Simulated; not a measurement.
CdTe (F-43m), symmetry broken, then relaxed

These are results of DFT r2SCAN, scalar-relativistic, plane waves, PAW, not measurements. Settings: plane waves to 500 eV, k-mesh 8×8×8 (Γ-centred), Gaussian smearing 0.05 eV. No spin polarisation. Energies are free energies at this smearing, counted from the undisturbed cell; pressure is positive in compression.

Zero of the scan (relaxed at this level):

```xyz
2
Lattice="0.0000 3.2779 3.2779 3.2779 0.0000 3.2779 3.2779 3.2779 0.0000" Properties=species:S:1:pos:R:3 pbc="T T T"
Cd    0.0000    0.0000    0.0000
Te    4.9168    4.9168    4.9168
```

The atoms are displaced (Å, in the unstrained cell):

```tsv
atom	ux	uy	uz
Cd1	0.000	-0.018	-0.005
Te2	0.000	0.018	0.005
```

The cell is strained by (-0.0335, 0.0930, -0.0257, 0.0494, -0.0503, 0.0637) (xx, yy, zz, yz, xz, xy; engineering shear). Cell and atoms are then relaxed.

Problem. Does the relaxation return to the undisturbed structure?

Solution. Yes (up to a choice of domain or origin): same space group and volume, and an energy 0.1 meV/atom from it. The disturbance itself cost 65.6 meV/atom. The final space group reads F-43m (tolerance 0.05 Å) and the volume changes by 0.08 %.

Final structure:

```
Cd Te
1.0
    -0.00034    3.29587    3.27427
     3.26728    0.00339    3.27143
     3.27007    3.29614   -0.00046
Cd Te
1 1
Direct
  0.00010 0.99970 0.00012
  0.74990 0.75030 0.74988
```

The relaxation, step by step (energy from the first step; small jumps at an unchanged geometry come where the plane waves are selected anew for the new cell):

| step | ΔE (meV/atom) | largest force component (eV/Å) | pressure (GPa) |
| --- | --- | --- | --- |
| 1 | 0.0 | 0.505 | -0.55 |
| 2 | -53.2 | 0.151 | 0.36 |
| 3 | -63.4 | 0.056 | 0.09 |
| 4 | -65.4 | 0.001 | 0.00 |
| 5 | -65.5 | 0.001 | 0.00 |

Wall time of the runs with 2 atoms in the input, where recorded: r2SCAN single point (2 runs), 27 s to 2.4 min each; r2SCAN cell relaxation, 13 min. They ran on one thread of Intel Xeon at 2.5 GHz (Skylake/Cascade Lake). Launch command: `dft run input.yaml --threads 1 --pin off --max-ram 2560MiB --backend cpu --events-out ev --progress --plain --runs-dir out`. The times give a sense of scale, and aren't a controlled comparison. The hosts were shared with other jobs. The program was a development build.
